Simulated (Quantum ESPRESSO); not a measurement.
## ReB2 under changes of volume

One of the cells (9.077 Å³/atom); the others are scaled copies at fixed shape and fractional positions:

```
Re B
1.0
     2.90000    0.00000    0.00000
    -1.45000    2.51147    0.00000
     0.00000    0.00000    7.47800
Re B
2 4
Cartesian
  1.4500 0.8372 5.6085
  0.0000 1.6743 1.8695
  1.4500 0.8372 3.3801
  0.0000 1.6743 7.1191
  1.4500 0.8372 0.3589
  0.0000 1.6743 4.0979
```

* Program: Quantum ESPRESSO 7.5
* Functional: PBEsol
* Potentials or basis: GBRV 1.5 PBEsol
* Cutoff: 612 eV
* Density cutoff: 4898 eV
* k mesh: 11 × 11 × 4
* Occupations: fermi-dirac, width 0.05 eV
* Spin: no spin polarisation

```tsv
volume (Å³/atom)	energy over the lowest point (meV/atom)	pressure (GPa)
8.533	28.21	21.0
8.714	9.45	12.0
8.896	0.36	3.9
9.077	0.00	-3.4
9.259	7.51	-10.0
9.440	22.13	-15.9
9.622	?	?
```

**Question.** What does the run at 9.622 Å³/atom give?

**Answer.** Energy over the lowest point 43.16 meV/atom; pressure -21.3 GPa.

Worked out: A Birch-Murnaghan fit of order 3 (a polynomial in V^(-2/3)) to the other rows has its minimum at 8.99 Å³/atom with B0 = V·E''(V) = 361 GPa and B' = 4.1 at fixed shape and positions, which overstates the stiffness. It gives 43.23 meV/atom at 9.622 Å³/atom, against the run's 43.16, and -dE/dV = -21.2 GPa, against -21.3.

Energies are extrapolated to zero smearing.

Time and hardware: 7 timed runs behind this (PBEsol single point; inputs of 6 atoms) needed 29 to 30 s of wall time each (median 29 s), on 2 MPI ranks of Arm Neoverse V2. Launch command: `OMP_NUM_THREADS=1 mpirun -n 2 pw.x -nk 2 -in pw.in > pw.out`. The hosts were shared, so the times are rough.
